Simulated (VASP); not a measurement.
BW:

```
W B
1.0
     1.58091   -4.24112    0.00000
     1.58091    4.24112    0.00000
     0.00000    0.00000    3.09513
W B
2 2
Direct
  0.14461 0.85539 0.25000
  0.85539 0.14461 0.75000
  0.43898 0.56102 0.25000
  0.56102 0.43898 0.75000
```

The cell comes from a database or a generator and needn't be the stable form of this composition.

```yaml
Program: VASP 6.6.1
Task: single point
Functional: PBEsol
Potentials_or_basis: VASP PAW PBE potentials, release 64 (W_sv, B)
Cutoff: 520 eV
k_mesh: 9 × 9 × 9
Occupations: fermi-dirac, width 0.05 eV
Spin: no spin polarisation
```

On this cell: pressure -3.1 GPa; largest force 0.044 eV/Å; band gap on the k mesh none (metal or under the smearing width).

The same run follows on a disturbed copy (atoms moved at random, drawn with an rms of 0.05 Å):

```xyz
4
Lattice="1.5809 -4.2411 0.0000 1.5809 4.2411 0.0000 0.0000 0.0000 3.0951" Properties=species:S:1:pos:R:3 pbc="T T T"
W     1.5908    2.9973    0.7898
W     1.5535   -3.0682    2.3083
B     1.5791    0.4827    0.7685
B     1.5358   -0.4699    2.2857
```

Task: What changes?

Result: The energy (extrapolated to zero smearing) moves by +22.4 meV/atom; pressure -1.3 GPa; largest force 1.283 eV/Å; band gap on the k mesh none (metal or under the smearing width).

Forces on the atoms (eV/Å):
```
W   -0.543 -0.338 -0.534
W    0.180  1.075  0.191
B   -0.128  0.303 -0.226
B    0.491 -1.040  0.570
```

Stress tensor (GPa, compression positive):
```
-1.76 -0.21  0.42
-0.21  0.57  0.33
 0.42  0.33 -2.76
```

Caveats: the PAW data sets were made with another functional, which shifts forces and pressure a little.

Cost: of two timed runs behind this (PBEsol single point; inputs of 4 atoms), the shorter took 66 s of wall time and the longer 3.1 min, on one MPI rank of AMD EPYC 9R45 (Zen 5). Launch command: `mpirun -np 1 vasp_std > vasp.out`. The hosts were shared with other jobs.
